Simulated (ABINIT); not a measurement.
A run of ABINIT 10.8.3 (patched build):

Contents of run.abi:

```
pp_dirpath "./"
pseudos "Sr.upf, C.upf"

acell 3*1.0 Angstrom
rprim
    -1.9963347100     1.9963347100     3.3421541400
     1.9963347100    -1.9963347100     3.3421541400
     1.9963347100     1.9963347100    -3.3421541400
ntypat 2
znucl 38 6
natom 3
typat 1 2 2
xred
     0.0000000000     0.0000000000     0.0000000000
     0.5937996100     0.5937996100     0.0000000000
     0.4062003900     0.4062003900     0.0000000000
chkprim 0
chksymtnons 0
tolsym 1.0e-6

ecut 1115.666836 eV

kptopt 1
ngkpt 7 7 7
nshiftk 1
shiftk 0.0 0.0 0.0

ixc 7

nband 13
occopt 3
tsmear 0.05 eV

nstep 100
tolvrs 1.0e-10

iomode 3
prtwf 0
prteig 0
prtebands 0
enunit 2
prtden 1
prtvha 1
prtvclmb 1
prtpot 1
prtelf 1
```

Potentials or basis: PseudoDojo NC SR LDA v0.4.1 standard.

Run with:

```console
$ mpirun --bind-to none -np 4 abinit run.abi > log 2>&1
```

Hardware: 4 MPI ranks on Intel(R) Xeon(R) 6975P-C (Granite Rapids) (shared host).

**Question.** How long does it take, and how much memory?

**Answer.** Run time: 14 s on 4 MPI ranks on Intel(R) Xeon(R) 6975P-C (Granite Rapids), on a shared host, peak memory 0.36 GiB a rank. Counts: scf iterations 10, mpi ranks 4, k points 40, bands 13, plane waves 4536.
